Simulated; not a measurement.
**IrW: computed properties**

Theory: DFT PBE, scalar-relativistic, plane waves, PAW.

Cutoff 420 eV; k points 10×16×10 on the computed 4-atom cell (Γ-centred); Gaussian smearing, width 0.10 eV; no spin polarisation.

The structure is relaxed at this level of theory with its symmetry kept. Whether it is the stable form of this composition wasn't checked.

```cif
data_structure
_symmetry_space_group_name_H-M 'P 1'
_symmetry_Int_Tables_number 1
_cell_length_a 4.4851
_cell_length_b 2.7820
_cell_length_c 4.8549
_cell_angle_alpha 90.000
_cell_angle_beta 90.000
_cell_angle_gamma 90.000
_cell_volume 60.58
loop_
_atom_site_label
_atom_site_type_symbol
_atom_site_fract_x
_atom_site_fract_y
_atom_site_fract_z
_atom_site_occupancy
Ir1 Ir 0.25000 0.50000 0.67641 1
Ir2 Ir 0.75000 0.50000 0.32359 1
W1 W 0.25000 0.00000 0.17212 1
W2 W 0.75000 0.00000 0.82788 1
```

Q: Formation energy from the elements' standard states (uncorrected)?

A: -0.301 eV/atom.

Q: Density of states at the Fermi level?

A: 2.62 states/eV per cell.

Q: Löwdin character within 0.5 eV of the Fermi level?

A: W 5d 55 %, Ir 5d 32 %, unprojected 8 %.

Q: Bulk modulus?

A: 332 GPa.

Q: Its pressure derivative?

A: 4.7.

Q: Bader charges (e)?

A: Ir (2 in the cell) -0.85, W (2 in the cell) 0.85.

Spin-orbit coupling is left out, which matters for the bands of heavy elements.

Run times: 11 of the runs behind this needed 3.5 s to 1.7 min of wall time each (median 72 s), on 1 to 2 threads of Intel Xeon 6975P-C (Granite Rapids), where recorded. For example: PBE fixed-volume relaxation (7 runs), 59 to 88 s each on one thread; PBE single point, 1.7 min on one thread. Each time covers all that its run computed. Some hosts were shared, so the times are rough. The program was a development build.
